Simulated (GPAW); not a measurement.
Write an ASE script for GPAW 26.7.0 that does the following.

```
Task                : single point
Functional          : HSE06
Potentials or basis : GPAW PAW data sets (gpaw-data 1.2.1)
Cutoff              : 450 eV
Basis               : pw
k mesh              : 6 × 6 × 6
Occupations         : fermi-dirac, width 0.05 eV
Spin                : no spin polarisation
Maxiter             : 60
Ranks               : 8
```

Crystal: GeSe.

```xyz
2
Lattice="0.0000 2.8085 2.8085 2.8085 0.0000 2.8085 2.8085 2.8085 0.0000" Properties=species:S:1:pos:R:3 pbc="T T T"
Se    2.8085    2.8085    2.8085
Ge    0.0000    0.0000    0.0000
```

Measurements of this composition are mostly on another form, of space group No. 62.

The input as run:

run.py

```python
from ase import Atoms
from ase.dft.bandgap import bandgap
from ase.io import write
from ase.parallel import parprint
from gpaw import GPAW, PW

atoms = Atoms(['Se', 'Ge'],
              cell=[[0.0, 2.8084536552, 2.8084536552],
                    [2.8084536552, 0.0, 2.8084536552],
                    [2.8084536552, 2.8084536552, 0.0]],
              scaled_positions=[[0.5, 0.5, 0.5],
                                [0.0, 0.0, 0.0]],
              pbc=True)

calc = GPAW(mode=PW(450),
            xc='HSE06',
            kpts={'size': (6, 6, 6), 'gamma': True},
            occupations={'name': 'fermi-dirac', 'width': 0.05},
            nbands=10,
            convergence={'density': 1e-05, 'energy': 1e-05},
            maxiter=60,
            txt='gpaw.txt')
atoms.calc = calc
energy = atoms.get_potential_energy()
forces = atoms.get_forces()
calc.write('gs.gpw')
write('result.traj', atoms)
parprint(f'Energy: {energy:.6f} eV')
parprint('Forces (eV/A):')
parprint(forces.round(4))
parprint('Fermi level:', round(calc.get_fermi_level(), 4), 'eV')
parprint(f'Gap: {bandgap(calc)[0]:.4f} eV, direct: {bandgap(calc, direct=True)[0]:.4f} eV')
```

Potentials or basis: GPAW PAW data sets (gpaw-data 1.2.1), pw.

Launch:

```console
$ OMP_NUM_THREADS=1 mpirun -n 8 gpaw python run.py
```

It gave:

| Quantity | Value |
| --- | --- |
| Band gap on the k mesh | 0.23 eV, direct |

Caveat: the PAW data sets were made with another functional, which shifts forces and pressure a little.

Wall time 7 min on 8 MPI ranks on Intel(R) Xeon(R) Platinum 8488C (Sapphire Rapids), on a shared host, peak memory 0.2 GiB a rank.
